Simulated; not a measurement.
## InGaP₂: the gap under strain

InGaP₂, R3m, a = 3.999 Å, c = 19.686 Å. The structure is a Materials Project entry; whether it is the stable form wasn't checked. The program: PBEsol, PAW, 420 eV, Γ-centred 12×12×2 mesh on 12 atoms, Gaussian smearing 0.02 eV; no spin polarisation. Series: biaxial strain in the a-b plane, c and atoms relaxed; x is the strain in per cent. The gap is sought over the whole zone.

```tsv
x (%)	gap y (eV)
-3.0	0.748
-2.0	0.741
-1.0	0.707
0.0	0.657
1.0	?
2.0	0.554
3.0	0.481
```

Question: Fit y = E0 + c1 x + c2 x² to the other rows, give the deformation potential for this strain, and predict the missing gap.

Answer: Least squares on the rows shown. y = 0.6643 − 0.04530 x − 0.005299 x². The deformation potential is 100 c1 = -4.53 eV per unit strain. With a term in x³ added, the coefficient of x becomes -0.04881, 8 % more, which shows how far this figure hangs on the form. At x = 1.0 the fit asked for gives 0.614 eV. The run gave 0.603 eV, so the fit is 0.011 eV too high, 4.1 % of the span of the series, against an rms of 0.005 eV on the fitted rows. With a term in x³ added, a fit to the same known rows predicts 0.610 eV, which recovers part of the miss; the known rows don't hold the rest. Also, a band edge changes its point in the zone among the fitted rows, which can bend the series.

Semilocal functionals give gaps under the measured ones; changes of the gap mostly carry over better.

Run times: 14 of the runs behind this (inputs of 12 atoms) needed 22 s to 2 min of wall time each (median 91 s), on one thread of AMD EPYC 9R45 (Zen 5). Among them: PBEsol single point, 22 s; PBEsol cell relaxation (6 runs), 1.8 to 2 min each. This isn't a like-for-like benchmark. The hosts were shared, so the times are rough. The program was a development build.
